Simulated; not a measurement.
# TiSi2 (Cmcm): a series of runs

Runs on TiSi2. Level: PBEsol. Tasks: relaxation of cell and atoms.

All numbers are computed with an electronic-structure code; they aren't measurements. Logs are shortened: lines on timing, memory, paths and dates and some standing lists are left out, and cuts for length are marked.

### Step 1. The crystal as given

Symmetry: Cmcm, No. 63, orthorhombic system. The conventional cell has a = 3.530 Å, b = 13.519 Å, c = 3.565 Å, α = 90.00°, β = 90.00°, γ = 90.00°. Ti (site symmetry m2m) has 10 Si at 2.58 to 2.81 Å as nearest neighbours. Around Si (site symmetry m2m) lie 4 Si at 2.51 Å and 4 Ti at 2.66 to 2.67 Å. Around Si (site symmetry m2m) lie 2 Si at 2.38 Å and 4 Ti at 2.58 Å.

The cell comes from a database or a generator and needn't be the stable form of this composition.

### Step 2. Relaxation of cell and atoms, PBEsol

Input file input.yaml:

```yaml
crystal:
  lattice:
    - [1.765105025, -6.759281535, 0.0]
    - [1.765105025, 6.759281535, 0.0]
    - [0.0, 0.0, 3.56517397]
  atoms:
    - { symbol: Ti, position: [0.10311808, 0.89688192, 0.25] }
    - { symbol: Ti, position: [0.89688192, 0.10311808, 0.75] }
    - { symbol: Si, position: [0.75031482, 0.24968518, 0.25] }
    - { symbol: Si, position: [0.24968518, 0.75031482, 0.75] }
    - { symbol: Si, position: [0.44174855, 0.55825145, 0.25] }
    - { symbol: Si, position: [0.55825145, 0.44174855, 0.75] }
hamiltonian:
  xc: pbesol
  pseudopotentials: { kind: paw }
kpoints:
  mp_grid: { grid: [8, 8, 8] }
scf:
  occupations: { method: fermi_dirac, width: 0.05 }
output:
  forces: true
  stress: true
  eigenvalues: true
  write_density: true
  write_potential: true
  elf: true
  volumetric_format: npy
relax:
  f_tol: 0.01
  max_steps: 40
  cell: { stress_tol: 0.05 }
```

Potentials or basis: built-in PAW.

Run with:

```
dft run input.yaml --threads 2 --pin off --max-ram 5632MiB --backend cpu --events-out ev --progress --plain --runs-dir out
```

What it wrote:

```text
Warning: RAYON_NUM_THREADS=2 ignored (pool sized by the plan → 2); use --threads N
Engine: dft, x86_64-unknown-linux-gnu
Pseudopotentials: kind: paw
Pseudopotential: Ti, paw, valence charge 12, recommended cutoff 420 eV (normal), Ti.paw
Pseudopotential: Si, paw, valence charge 4, recommended cutoff 420 eV (normal), Si.paw
Functional definition: PBEsol
  exchange = pbesol_x
  correlation = pbesol_c
Crystal: 6 atoms, lattice volume = 85.071 Å³
Basis set: ecut = 420 eV, 1669 PW (Γ), exchange–correlation on 96×96×48 points (8 copies of the dense FFT grid, shifted against one another)
Bands: 26, of which v1, the nominal top of the filled ones, is band 20 counted from 1 (19 counted from 0)
Symmetry: 8 space group operations
Space group: Cmcm (ITA 63), of the structure as read, at distance tolerance 4.4e-5 Å
k-points: 105 of 512
Non-local potential: Ti, projectors of the file, l = 0: 3, l = 1: 2, l = 2: 3, l = 3: 1
Non-local potential: Si, projectors of the file, l = 0: 2, l = 1: 2, l = 2: 2
PAW form: soft (Blöchl's): semilocal exchange-correlation on the pseudo side does not see the compensation charge
PAW frozen core: Ti, regenerated for the run's functional, and the local potential with it (the file was generated under x = pbe(κ = 0.804, μ = 0.2195149727645171), c = pbe(β = 0.06672455060314922))
PAW frozen core: Si, regenerated for the run's functional, and the local potential with it (the file was generated under x = pbe(κ = 0.804, μ = 0.2195149727645171), c = pbe(β = 0.06672455060314922))
PAW one-centre angular grid: Ti, 590 points (default); XC on 64 Gauss nodes
PAW one-centre angular grid: Si, 110 points (default); XC on 64 Gauss nodes
Initial density: superposition of atomic densities (neutral atoms: chi_scale 0, normalization atom), corrected by the library's trained network
Initial wavefunctions: pseudopotential atomic-orbital guess
Functional: x = pbesol(κ = 0.804, μ = 0.12345679012345678), c = pbesol(β = 0.046)
SCF iter   1: F=—  HF=-7437.798529 eV  |F-HF|=—  |Δ(HF+E_count)|=         —  Δρ=5.06e-3  dr2=4.04e-2  ethr=1.77e-3  ⟨swp⟩=6.2  Hψ=13813  notcnv=0
preconditioner: auto → Kerker (q_TF=auto, 2.406 Å⁻¹)  [metal: Δε(μ)=0.028 eV  Ē_g=6.419 eV  σ=0.050 eV  W_gap=0.14  n_scr=18 (ndim 8)  ℏωp=19.7 eV  f_vac=0.000  D(μ)=1.46/eV (n_scr^D=4)]
SCF iter   2: F=—  HF=-7437.793367 eV  |F-HF|=—  |Δ(HF+E_count)|=   5.16e-3  Δρ=2.70e-3  dr2=1.21e-2  ethr=1.01e-4  ⟨swp⟩=1.2  Hψ=3594  notcnv=0  defer=4
SCF iter   3: F=—  HF=-7437.791318 eV  |F-HF|=—  |Δ(HF+E_count)|=   2.05e-3  Δρ=3.56e-4  dr2=3.54e-4  ethr=3.03e-5  ⟨swp⟩=2.5  Hψ=4235  notcnv=0  defer=4
SCF iter   4: F=—  HF=-7437.791255 eV  |F-HF|=—  |Δ(HF+E_count)|=   6.24e-5  Δρ=1.24e-4  dr2=2.29e-5  ethr=8.86e-7  ⟨swp⟩=2.1  Hψ=3432  notcnv=0  defer=4
SCF iter   5: F=—  HF=-7437.791318 eV  |F-HF|=—  |Δ(HF+E_count)|=   6.29e-5  Δρ=3.21e-5  dr2=1.67e-6  ethr=5.73e-8  ⟨swp⟩=2.2  Hψ=3667  notcnv=0  defer=4
SCF iter   6: F=-7437.791318 eV  HF=-7437.791318 eV  |F-HF|=2.75e-8  |Δ(HF+E_count)|=   2.28e-7  Δρ=7.24e-6  dr2=5.27e-8  ethr=2.50e-10  ⟨swp⟩=7.4  Hψ=17523  notcnv=0
SCF 1 converged in 6 iterations: F = -7437.791318 eV  dr2 = 5.27e-8
relax step   1: F+E_penalty+E_count = -7437.79131790 eV  Δ(F+E_penalty+E_count) = +0.000e0 eV  max|allowed force component| = 2.040e-1 eV/Å  Δτ_max = 0.0000 Å  P = -2.181 GPa  Ω = 85.071 Å³  (6 SCF iters, dr2 threshold 1.00e-7 eV, accepted)
Crystal: 6 atoms, lattice volume = 83.203 Å³
Basis set: ecut = 420 eV, 1625 PW (Γ), exchange–correlation on 96×96×48 points (8 copies of the dense FFT grid, shifted against one another)
Initial density: handed on by an earlier stage of this run
Initial wavefunctions: those handed on with the density
iter 1 solved again at ethr=5.18e-5 eV; its pass at ethr=3.10e-3 eV (dr2=2.07e-2 eV) is discarded
SCF iter   1: F=—  HF=-7437.810970 eV  |F-HF|=—  |Δ(HF+E_count)|=         —  Δρ=2.90e-3  dr2=2.17e-2  ethr=5.18e-5  ⟨swp⟩=1.0  Hψ=14360  notcnv=0
preconditioner: auto → Kerker (q_TF=auto, 2.415 Å⁻¹)  [metal: Δε(μ)=0.014 eV  Ē_g=6.530 eV  σ=0.050 eV  W_gap=0.07  n_scr=18 (ndim 8)  ℏωp=19.9 eV  f_vac=0.000  D(μ)=1.46/eV (n_scr^D=4)]
SCF iter   2: F=—  HF=-7437.808560 eV  |F-HF|=—  |Δ(HF+E_count)|=   2.41e-3  Δρ=1.39e-3  dr2=6.33e-3  ethr=5.18e-5  ⟨swp⟩=1.2  Hψ=2753  notcnv=0
SCF iter   3: F=—  HF=-7437.807372 eV  |F-HF|=—  |Δ(HF+E_count)|=   1.19e-3  Δρ=3.35e-4  dr2=4.46e-4  ethr=1.58e-5  ⟨swp⟩=2.2  Hψ=3333  notcnv=0
SCF iter   4: F=—  HF=-7437.807362 eV  |F-HF|=—  |Δ(HF+E_count)|=   9.63e-6  Δρ=1.10e-4  dr2=1.42e-5  ethr=1.12e-6  ⟨swp⟩=2.0  Hψ=3524  notcnv=0
[... 32 lines left out ...]
iter 1 solved again at ethr=5.34e-8 eV; its pass at ethr=3.10e-3 eV (dr2=2.13e-5 eV) is discarded
SCF iter   1: F=—  HF=-7437.808661 eV  |F-HF|=—  |Δ(HF+E_count)|=         —  Δρ=1.38e-5  dr2=2.08e-8  ethr=5.34e-8  ⟨swp⟩=3.0  Hψ=20419  notcnv=0
preconditioner: auto → Kerker (q_TF=auto, 2.414 Å⁻¹)  [metal: Δε(μ)=0.003 eV  Ē_g=6.535 eV  σ=0.050 eV  W_gap=0.02  n_scr=18 (ndim 8)  ℏωp=19.9 eV  f_vac=0.000  D(μ)=1.42/eV (n_scr^D=2)]
SCF iter   2: F=—  HF=-7437.808719 eV  |F-HF|=—  |Δ(HF+E_count)|=   5.76e-5  Δρ=7.14e-6  dr2=4.42e-9  ethr=5.21e-11  ⟨swp⟩=2.4  Hψ=5126  notcnv=0
SCF iter   3: F=—  HF=-7437.808719 eV  |F-HF|=—  |Δ(HF+E_count)|=   1.24e-8  Δρ=9.86e-7  dr2=3.65e-10  ethr=1.10e-11  ⟨swp⟩=1.1  Hψ=2871  notcnv=0
iter 4 did not close the SCF: its close was put off for the readings that it lacked (scf_convergence_deferred on its scf_iter line)
SCF iter   4: F=-7437.808719 eV  HF=-7437.808719 eV  |F-HF|=9.09e-13  |Δ(HF+E_count)|=  1.15e-10  Δρ=2.01e-7  dr2=1.65e-11  ethr=1.00e-12  ⟨swp⟩=2.1  Hψ=3313  notcnv=0
iter 5 did not close the SCF: its close was put off for the readings that it lacked (scf_convergence_deferred on its scf_iter line)
SCF iter   5: F=-7437.808719 eV  HF=-7437.808719 eV  |F-HF|=0.00e0  |Δ(HF+E_count)|=  3.64e-12  Δρ=9.05e-8  dr2=3.79e-12  ethr=1.00e-12  ⟨swp⟩=1.0  Hψ=2730  notcnv=0
iter 6 did not close the SCF: its close was put off for the readings that it lacked (scf_convergence_deferred on its scf_iter line)
SCF iter   6: F=-7437.808719 eV  HF=-7437.808719 eV  |F-HF|=0.00e0  |Δ(HF+E_count)|=  1.82e-12  Δρ=1.59e-8  dr2=1.31e-13  ethr=1.00e-12  ⟨swp⟩=1.0  Hψ=2730  notcnv=0
iter 7 did not close the SCF: its close was put off for the readings that it lacked (scf_convergence_deferred on its scf_iter line)
SCF iter   7: F=-7437.808719 eV  HF=-7437.808719 eV  |F-HF|=1.82e-12  |Δ(HF+E_count)|=    0.00e0  Δρ=4.12e-9  dr2=1.54e-14  ethr=1.00e-12  ⟨swp⟩=1.0  Hψ=2730  notcnv=0
SCF iter   8: F=-7437.808719 eV  HF=-7437.808719 eV  |F-HF|=9.09e-13  |Δ(HF+E_count)|=  9.09e-13  Δρ=3.67e-10  dr2=7.61e-17  ethr=1.00e-12  ⟨swp⟩=2.1  Hψ=7152  notcnv=0
SCF 5 converged in 8 iterations: F = -7437.808719 eV  dr2 = 7.61e-17
relax step   5: F+E_penalty+E_count = -7437.80871856 eV  Δ(F+E_penalty+E_count) = +2.564e-4 eV  max|allowed force component| = 9.502e-3 eV/Å  Δτ_max = 0.0000 Å  P = +0.017 GPa  Ω = 83.448 Å³  stress off target by 3.72e-2 GPa  SCF on the basis re-selected at this cell (its energy is not comparable with the rows above)  (8 SCF iters)
basis re-selected at this cell: Δ(F+E_penalty+E_count) = +2.564e-4 eV, ΔP = -0.006 GPa vs the last step (what re-selecting the basis moved, of the pressure what is left beyond the Pulay correction that the steps carried, after the strain that the cell walked since its last selection, with what the two solves' SCF thresholds leave and, on support functions, any second-order correction that the steps lacked; it is no measure of the basis error at this ecutwfc). This SCF's stress stands 3.72e-2 GPa from its target on what of the cell is left free (relax.cell.stress_tol is 5.00e-2 GPa) and its largest allowed force component is 9.50e-3 eV/Å (relax.f_tol is 1.00e-2 eV/Å): within both
SCF converged after 8 iterations
Free energy (F): -7437.808719 eV
Harris-Foulkes:  -7437.808719 eV  (|F-HF|=9.09e-13)
Internal energy: -7437.796748 eV  (E = F + TS)
E sigma→0 (E₀):  -7437.802733 eV
Entropy (-TS):   -0.011970 eV (-1.995 meV/atom)
Fermi energy:    13.183137 eV
--- Per-component energies (eV) ---
  E_band       = -212.642172
  E_kinetic    = 722.751911
  E_local      = -2050.866001  (includes V_loc(G=0)·N_el)
  E_nonlocal   = 121.708578
  E_hartree    = 894.443312
  E_xc         = -421.332759
  E_vxc        = -442.492248  (∫ρ·V_xc dr)
  E_paw        = -4041.689110  (= ΣΔE_a)
  E_vpaw       = -352.631308  (= ΣTr[D̂ρ^β])
  E_aug_tail   = 0.000270  (compensation charges beyond the density's cutoff)
  E_ewald      = -2663.217961
  E_core_change = 0.405011  (= ΣΔE_core)
  E_smearing   = -0.011970  (= −TS)
  E_closure    = 0.000000  (closes the sum)
  Σ components = -7437.808719   (vs F -7437.808719, Δ=0.00e0)
--- Forces (eV/Å), atoms counted from 1 ---
  atom   1  Ti     0.00000000     0.00258588     0.00000000
  atom   2  Ti     0.00000000    -0.00258588     0.00000000
  atom   3  Si     0.00000000     0.00012607     0.00000000
  atom   4  Si     0.00000000    -0.00012607     0.00000000
  atom   5  Si     0.00000000     0.00950163     0.00000000
  atom   6  Si     0.00000000    -0.00950163     0.00000000
  max |Σ_I F_I| component: 1.73e-18 eV/Å
--- Stress (GPa, compression-positive) ---
        0.011002       0.000000       0.000000
        0.000000       0.001615       0.000000
        0.000000       0.000000       0.037224
  P = ⅓ Tr σ = 0.0166 GPa (0.166 kbar)
--- Band table (eV; the first three rows and the last of 105) ---
  k-point 0: bands = ["-43.3194", "-43.3078", "-19.7921", "-19.7522", "-19.7507", "-19.7367", "-19.7188", "-19.6896", "-0.0347", "2.3531", "4.4854", "9.6812", "9.9964", "10.1920", "10.6019", "10.6428", "10.9710", "11.1251", "11.1532", "13.6169", "13.9844", "13.9934", "14.0663", "14.4927", "14.5326", "15.3889"]
  k-point 1: bands = ["-43.3183", "-43.3077", "-19.7901", "-19.7622", "-19.7507", "-19.7364", "-19.7272", "-19.6897", "0.1522", "2.5097", "4.6523", "8.1779", "9.3093", "10.2904", "10.5163", "11.0439", "11.0948", "11.1258", "11.6819", "13.2677", "13.6073", "13.8221", "14.4881", "15.0380", "15.0776", "15.1367"]
  k-point 2: bands = ["-43.3157", "-43.3075", "-19.7915", "-19.7876", "-19.7468", "-19.7398", "-19.7359", "-19.6936", "0.7052", "2.9771", "5.0057", "6.4996", "7.7282", "9.9515", "10.5326", "10.9938", "11.2551", "11.3430", "12.6536", "12.7763", "13.3931", "13.5875", "14.5352", "15.0645", "15.3243", "15.5554"]
  k-point 104: bands = ["-43.3096", "-43.3096", "-19.8204", "-19.8204", "-19.7383", "-19.7383", "-19.7162", "-19.7162", "3.1971", "3.1971", "3.9159", "3.9159", "9.5828", "9.5828", "9.7662", "9.7662", "11.0572", "11.0572", "12.2768", "12.2768", "13.7168", "13.7168", "14.8509", "14.8509", "15.6616", "15.6616"]
--- Relaxed structure (4 steps of the walk, 4 accepted, 1 SCFs on fresh bases) ---
  F+E_penalty+E_count = -7437.80871856 eV   max|allowed force component| = 9.502e-3 eV/Å   (the final SCF, on the basis selected at the relaxed cell)
  cell:  # Å, volume = 83.4483 Å³
    - [1.758541331770893, -6.6735181822451395, 0.0]
    - [1.758541331770893, 6.6735181822451395, 0.0]
    - [0.0, 0.0, 3.5553309114965734]
  atoms:
    - { symbol: Ti, position: [0.10250015721278521, 0.8974998427872147, 0.25] }
    - { symbol: Ti, position: [0.8974998427872147, 0.10250015721278521, 0.75] }
    - { symbol: Si, position: [0.7504502319044053, 0.24954976809559493, 0.25] }
    - { symbol: Si, position: [0.24954976809559493, 0.7504502319044053, 0.75] }
    - { symbol: Si, position: [0.4399713795614739, 0.5600286204385261, 0.25] }
    - { symbol: Si, position: [0.5600286204385261, 0.4399713795614739, 0.75] }
```

Run time: 73 s. Hardware: 2 threads of AMD EPYC (Zen 3), shared host; peak memory 0.55 GiB.

What came out:

```yaml
Free_energy: -7437.8087 eV
Relaxed_volume: 13.91 Å³/atom
Relaxed_cell: a = 6.901 Å, b = 6.901 Å, c = 3.555 Å, α = 90.00°, β = 90.00°, γ = 150.48°
Space_group_after_relaxing_to_0.05_Å: Cmcm (No. 63)
Energy_gained_by_relaxing: 2.9 meV/atom
Ionic_steps: 5
Pressure_after_relaxing: 0.0 GPa
Largest_force_after_relaxing: 0.010 eV/Å
Band_gap_on_the_k_mesh: none (metal or under the smearing width)
```

Forces in eV/Å, atoms in the order of the input:
```
Ti   0.000  0.003  0.000
Ti   0.000 -0.003  0.000
Si   0.000  0.000  0.000
Si   0.000  0.000  0.000
Si   0.000  0.010  0.000
Si   0.000 -0.010  0.000
```

The path:
```csv
step,energy change (eV),largest force (eV/Å),volume (Å³)
1,0.0000,0.2040,85.07
2,-0.0160,0.0914,83.20
3,-0.0175,0.0369,83.42
4,-0.0177,0.0094,83.45
5,-0.0174,0.0095,83.45
```

Final structure:
```xyz
6
Lattice="1.7585 -6.6735 0.0000 1.7585 6.6735 0.0000 0.0000 0.0000 3.5553" Properties=species:S:1:pos:R:3 pbc="T T T"
Ti    1.7585    5.3054    0.8888
Ti    1.7585   -5.3054    2.6665
Si    1.7585   -3.3428    0.8888
Si    1.7585    3.3428    2.6665
Si    1.7585    0.8012    0.8888
Si    1.7585   -0.8012    2.6665
```

Levels at points of the mesh, in eV from the Fermi level:
| k point | band 17 | band 18 | band 19 | band 20 | band 21 | band 22 | band 23 | band 24 |
| --- | --- | --- | --- | --- | --- | --- | --- | --- |
| (0.00, 0.00, 0.00) | -2.21 | -2.06 | -2.03 | 0.43 | 0.80 | 0.81 | 0.88 | 1.31 |
| (0.00, 0.00, -0.50) | -1.68 | -1.68 | -0.04 | -0.04 | 1.01 | 1.01 | 1.52 | 1.52 |
| (0.00, -0.50, 0.00) | -1.77 | -1.38 | -0.67 | -0.60 | -0.58 | 1.21 | 1.50 | 1.66 |
| (0.00, -0.50, -0.50) | -3.18 | -3.18 | -2.52 | -2.52 | 1.77 | 1.77 | 1.90 | 1.90 |
| (-0.50, -0.50, 0.00) | -2.56 | -1.92 | -1.19 | 0.35 | 0.63 | 0.68 | 0.91 | 1.23 |
| (-0.50, -0.50, -0.50) | -2.13 | -2.13 | -0.91 | -0.91 | 0.53 | 0.53 | 1.67 | 1.67 |

Caveat: the plane-wave basis is chosen anew once the cell has moved, so the energies of steps on either side of that aren't comparable; the PAW data sets come from PBE, with cores solved anew for the run's functional, which leaves a small shift of forces and pressure.

(Part 1 of 2 ends here.)
